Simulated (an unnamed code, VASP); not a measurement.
## HCl in VASP and in the unnamed code

```xyz
2
Lattice="0.0000 2.7375 2.7375 2.7375 0.0000 2.7375 2.7375 2.7375 0.0000" Properties=species:S:1:pos:R:3 pbc="T T T"
H     0.0000    0.0000    0.0000
Cl    2.7375    2.7375    2.7375
```

The real solid is made of molecules; this cell is a model form.

Alike in both runs: task single point; functional PBE; dispersion D3(BJ); k mesh 16 × 16 × 16; occupations gaussian, width 0.15 eV; no spin polarisation.

```csv
,VASP,unnamed code
version,VASP 6.6.1,unnamed code
potentials or method,"VASP PAW PBE potentials, release 64 (H, Cl)","scalar-relativistic, plane waves, PAW"
plane-wave cutoff (eV),520,420
valence electrons in the cell,8,8
```

|  | VASP | unnamed code | unnamed code less VASP |
| --- | --- | --- | --- |
| gap on the k mesh at the Fermi level (eV) | none | none | - |
| pressure (GPa) | -9.8 | -9.8 | +0.06 |

A gap of «none» marks a metal or a gap that the smearing closes.

Caveats: pairwise dispersion overbinds metals, which lowers pressure and volume.

Time and hardware:

|  | VASP | unnamed code |
| --- | --- | --- |
| wall time | not given | 1.7 s |
| run on | 1 core | 1 thread |
| processor | Intel Xeon 6975P-C (Granite Rapids) | not recorded |
| launch command | `mpirun -np 1 vasp_std > vasp.out` | `dft run input.yaml --threads 1 --pin off --max-ram 1228MiB --backend cpu --events-out ev --progress --plain --runs-dir out` |

Each time is that of a single run on a host shared with other jobs, which can slow it. A run may also have computed things that aren't shown. The unnamed code was a development build.
